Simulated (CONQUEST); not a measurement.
Write the native input for CONQUEST 1.3 that does the following.

| Property | Result |
| --- | --- |
| Task | single point |
| Functional | PBE |
| Potentials or basis | PseudoDojo NC PBE, DZP, grid cutoff 150 Ha |
| k mesh | 8 × 8 × 8 |
| Occupations | fermi-dirac, width 0.05 eV |
| Spin | collinear spin, ferromagnetic start |
| Starting moments | [0.0, 4.0] μB |
| Solver | diagonalisation |
| SCF tolerance | 1e-06 |

Crystal: MnAu.

```
Au Mn
1.0
     3.20776    0.00000    0.00000
     0.00000    3.20776    0.00000
     0.00000    0.00000    3.20776
Au Mn
1 1
Cartesian
  3.1386 3.1962 0.0021
  1.5995 1.6502 1.6024
```

The cell comes from a database or a generator and needn't be the stable form of this composition.

The cell isn't the ideal one: atoms moved at random, drawn with an rms of 0.05 Å.

These files were run (other wordings do the same):

Conquest_input

```
IO.Title MnAu
IO.Coordinates coords.dat
IO.FractionalAtomicCoords T
IO.Iprint 2
IO.Iprint_init 1
General.NumberOfSpecies 2
General.PseudopotentialType hamann
AtomMove.TypeOfRun static
AtomMove.FullStress T
Grid.GridCutoff 150
DM.SolutionMethod diagon
Diag.MPMesh T
Diag.GammaCentred T
Diag.MPMeshX 8
Diag.MPMeshY 8
Diag.MPMeshZ 8
Diag.kT 0.00183747
minE.SCTolerance 1e-6
SC.MaxIters 100
IO.AtomChargeOutput T
Spin.SpinPolarised T
Spin.FixSpin F
SC.LinearMixingFactor 0.3
SC.MaxPulay 8
%block ChemicalSpeciesLabel
1 196.970 Au
2 54.940 Mn
%endblock
%block Au
Atom.SpinNeUp 9.5000
Atom.SpinNeDn 9.5000
%endblock
%block Mn
Atom.SpinNeUp 9.5000
Atom.SpinNeDn 5.5000
%endblock
```

coords.dat

```
    6.0617842264     0.0000000000     0.0000000000
    0.0000000000     6.0617842264     0.0000000000
    0.0000000000     0.0000000000     6.0617842264
2
  0.9784490000   0.9963820000   0.0006420000 1 T T T
  0.4986280000   0.5144430000   0.4995450000 2 T T T
```

Potentials or basis: PseudoDojo NC PBE, DZP, grid cutoff 150 Ha.

Run with:

```sh
$ OMP_NUM_THREADS=1 Conquest
```

It gave:

```yaml
Pressure: 2.7 GPa
Largest_force: 0.425 eV/Å
Band_gap_on_the_k_mesh: none (metal or under the smearing width)
Net_moment: 4.13 μB per cell
Site_moments: Au -0.14; Mn +4.27 μB
Mulliken_charges: Au -0.16; Mn +0.16 e
```

Caveat: Mulliken charges move with the basis; moments can come out somewhat high in this basis; the basis of atomic orbitals isn't converged, which shifts pressures, moduli and gaps.

It took 2.5 min on 1 thread of AMD EPYC 9B14 (Zen 4), on a shared host, peak memory 0.68 GiB.
